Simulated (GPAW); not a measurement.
Runs of GPAW 26.7.0 on Fe. It takes space group Im-3m (No. 229, cubic). The conventional cell has a = 2.886 Å, b = 2.886 Å, c = 2.886 Å, α = 90.00°, β = 90.00°, γ = 90.00°. Fe (site symmetry m-3m) has 8 Fe at 2.50 Å as nearest neighbours. 

```csv
task,level,potentials or basis,U,cell,k mesh,band path,band points,optimizer,fmax,max steps,pressure (GPa),moment (μB)
band structure,C09-vdW,"GPAW PAW data sets (gpaw-data 1.2.1), pw",-,as given,10 × 10 × 10,"GHNGPH,PN",60,-,-,-,-,2.16
band structure,LDA+U,"the program's PAW data sets (release 1.2.1) made for this functional, pw",Fe d U = 4 eV,as given,10 × 10 × 10,"GHNGPH,PN",60,-,-,-,-4.2,(a)
relaxation of cell and atoms,PBEsol,"PAW data sets generated in the run's folder for this functional, pw",-,relaxed to 5 GPa,13 × 13 × 13,-,-,BFGS,0.02 eV/Å,60,4.8,2.04
band structure,rSCAN,"GPAW PAW data sets (gpaw-data 1.2.1), pw",-,as given,10 × 10 × 10,"GHNGPH,PN",100,-,-,-,-1.9,2.70
band structure,PBEsol,"PAW data sets generated in the run's folder for this functional, pw",-,as given,10 × 10 × 10,"GHNGPH,PN",60,-,-,-,(b),2.16
```

Alike in all rows: spin collinear, ferromagnetic start; cutoff (eV) 600; smearing fermi-dirac 0.05 eV.

Problem. Fill in the values left out.

Solution. (a) 2.83; (b) -17.8.

Caveats: the PAW data sets were made with another functional, which shifts forces and pressure a little (some runs); the U is typed as a test and isn't derived for this compound (some runs); each step starts from the last one's moments, so a moment once lost doesn't come back (some runs); the real-space grid changes only in steps as the cell moves (some runs); so large a pressure means that the cell lies far from this level's equilibrium, or that cutoff or potentials fall short (some runs).

Runs at the PBE level aren't shown here.

Wall time of the runs: LDA+U band structure, 17 s; C09-vdW band structure, 17 s; PBEsol band structure, 20 s; rSCAN band structure, 59 s; PBEsol cell relaxation, 81 s. They ran on one thread of Arm Neoverse V1 or Arm Neoverse V2. The times give a sense of scale, and aren't a controlled comparison. The hosts were shared, so the times are rough.
